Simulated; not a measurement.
**Calculated with an electronic-structure code: TlSe, single run**

input.yaml:

```yaml
crystal:
  lattice:
    - [-4.004501, 4.004501, 3.480721]
    - [4.004501, -4.004501, 3.480721]
    - [4.004501, 4.004501, -3.480721]
  atoms:
    - { symbol: Tl, position: [0.25, 0.25, 0.0] }
    - { symbol: Tl, position: [0.75, 0.75, 0.0] }
    - { symbol: Tl, position: [0.75, 0.25, 0.5] }
    - { symbol: Tl, position: [0.25, 0.75, 0.5] }
    - { symbol: Se, position: [0.6784, 0.1784, 0.8568] }
    - { symbol: Se, position: [0.1784, 0.3216, 0.5] }
    - { symbol: Se, position: [0.3216, 0.8216, 0.1432] }
    - { symbol: Se, position: [0.8216, 0.6784, 0.5] }
  symmetry: { tolerance: 0.0003 }
kpoints:
  mp_grid: { grid: [4, 4, 4], shift: [0, 0, 0] }
magnetization:
  spin_polarized: false
scf:
  occupations: { method: fermi_dirac }
  initial_density: { chi_scale: 0.0 }
hamiltonian:
  pseudopotentials: { kind: paw }
  xc: revpbe
basis:
  ecutwfc: 500
output:
  forces: true
  stress: true
  eigenvalues: true
```

The command:

```bash
dft run input.yaml --threads 1 --pin off --max-ram 2560MiB --backend cpu --events-out ev --progress --plain --runs-dir out
```

Origin of the cell: a database entry, scaled a little.

The smearing width isn't typed, so it takes its default of 0.1 eV.

Output (shortened):

```
SCF iter   1: F=—  HF=-67715.593307 eV  Δρ=2.76e-2  dr2=3.14e0  defer=4
SCF iter   2: F=—  HF=-67714.796493 eV  Δρ=1.38e-2  dr2=5.94e-1  defer=33
SCF iter   3: F=—  HF=-67714.671140 eV  Δρ=4.13e-3  dr2=4.21e-2  defer=33
SCF iter   4: F=—  HF=-67714.671869 eV  Δρ=1.66e-3  dr2=5.03e-3  defer=33
SCF iter   5: F=—  HF=-67714.674477 eV  Δρ=4.24e-4  dr2=3.91e-4  defer=20
SCF iter   6: F=—  HF=-67714.675022 eV  Δρ=1.07e-4  dr2=2.60e-5  defer=20
SCF iter   7: F=—  HF=-67714.674994 eV  Δρ=1.85e-5  dr2=1.43e-6  defer=20
SCF iter   8: F=-67714.674995 eV  HF=-67714.674995 eV  Δρ=4.96e-6  dr2=6.97e-8
SCF 1 converged in 8 iterations: F = -67714.674995 eV  dr2 = 6.97e-8
SCF converged after 8 iterations
Free energy (F): -67714.674995 eV
Harris-Foulkes:  -67714.674995 eV  (|F-HF|=1.82e-8)
Internal energy: -67714.666578 eV  (E = F + TS)
E sigma→0 (E₀):  -67714.670787 eV
Entropy (-TS):   -0.008418 eV (-1.052 meV/atom)
Fermi energy:    8.720907 eV
--- Per-component energies (eV) ---
  E_band       = -1538.506413
  E_kinetic    = 1815.184532
  E_local      = -13783.274900  (includes V_loc(G=0)·N_el)
  E_nonlocal   = -1116.926025
  E_hartree    = 6362.045829
  E_xc         = -1339.656553
  E_vxc        = -957.967558  (∫ρ·V_xc dr)
  E_paw        = -48366.423138  (= ΣΔE_a)
  E_vpaw       = -219.608675  (= ΣTr[D̂ρ^β])
  E_aug_tail   = -0.000739  (compensation charges beyond the density's cutoff)
  E_ewald      = -11285.105389
  E_core_change = -0.510196  (= ΣΔE_core)
  E_smearing   = -0.008418  (= −TS)
  Σ components = -67714.674995   (vs F -67714.674995, Δ=0.00e0)
--- Forces (eV/Å), atoms counted from 1 ---
  atom   1  Tl    -0.000000     0.000000    -0.000000
  atom   2  Tl     0.000000     0.000000     0.000000
  atom   3  Tl     0.000000     0.000000     0.000000
  atom   4  Tl    -0.000000     0.000000    -0.000000
  atom   5  Se     0.348640     0.348640     0.000000
  atom   6  Se    -0.348640     0.348640    -0.000000
  atom   7  Se    -0.348640    -0.348640    -0.000000
  atom   8  Se     0.348640    -0.348640     0.000000
  max |Σ_I F_I| component: 1.67e-16 eV/Å
--- Stress (GPa, compression-positive) ---
        4.618901      -0.000000      -0.000000
       -0.000000       4.618901      -0.000000
       -0.000000       0.000000       5.574922
  P = ⅓ Tr σ = 4.9376 GPa (49.376 kbar)
```

Caveats: forces of this functional can be a tenth off on datasets made under PBE; no spin-orbit coupling, though heavy elements are present.

It ran for 8.6 s of wall time on 1 CPU thread(s) of a shared host, from the program's own first density.
